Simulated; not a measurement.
Crystal: ScGe.

```
Ge Sc
1.0
     2.00485   -5.05084    0.00000
     2.00485    5.05084    0.00000
     0.00000    0.00000    3.77495
Ge Sc
2 2
Direct
  0.41049 0.58951 0.75000
  0.58951 0.41049 0.25000
  0.13699 0.86301 0.75000
  0.86301 0.13699 0.25000
```

The cell comes from a database or a generator and needn't be the stable form of this composition.

| Property | Result |
| --- | --- |
| Program | unnamed code |
| Task | relaxation of cell and atoms |
| Functional | LDA |
| Potentials or basis | built-in PAW |
| Cutoff | 420 eV (not typed: the program's choice for these potentials) |
| k mesh | 5 × 5 × 5 |
| Occupations | fermi-dirac, width 0.05 eV |
| Spin | no spin polarisation |

At the start: volume 19.11 Å³/atom.

Problem. How do energy, volume and symmetry change on relaxing?

Solution. It ends after 6 steps and the volume is 17.99 Å³/atom (-5.9 %); space group Cmcm (No. 63, to 0.05 Å).

The path:
```
step  energy change (eV)  largest force (eV/Å)  volume (Å³)
   1              0.0000                0.1167        76.45
   2             -0.0846                0.1094        72.29
   3             -0.0857                0.0747        72.00
   4             -0.0870                0.0120        71.93
   5             -0.0871                0.0022        71.94
   6             -0.0865                0.0021        71.94
```

Final structure:
```
Ge Sc
1.0
     1.95954   -4.93938    0.00000
     1.95954    4.93938    0.00000
     0.00000    0.00000    3.71638
Ge Sc
2 2
Direct
  0.41013 0.58987 0.75000
  0.58987 0.41013 0.25000
  0.13608 0.86392 0.75000
  0.86392 0.13608 0.25000
```

Caveat: the plane-wave basis is chosen anew once the cell has moved, so the energies of steps on either side of that aren't comparable; the PAW data sets come from PBE, with cores solved anew for the run's functional, which leaves a small shift of forces and pressure.

Timing: the LDA cell relaxation behind this (4 atoms in its input) took 15 s (wall time) on 2 threads of Arm Neoverse V1, with a peak memory of 0.39 GiB. The command was `dft run input.yaml --threads 2 --pin off --max-ram 5632MiB --backend cpu --events-out ev --progress --plain --runs-dir out`. The host was shared with other jobs. The program was a development build.
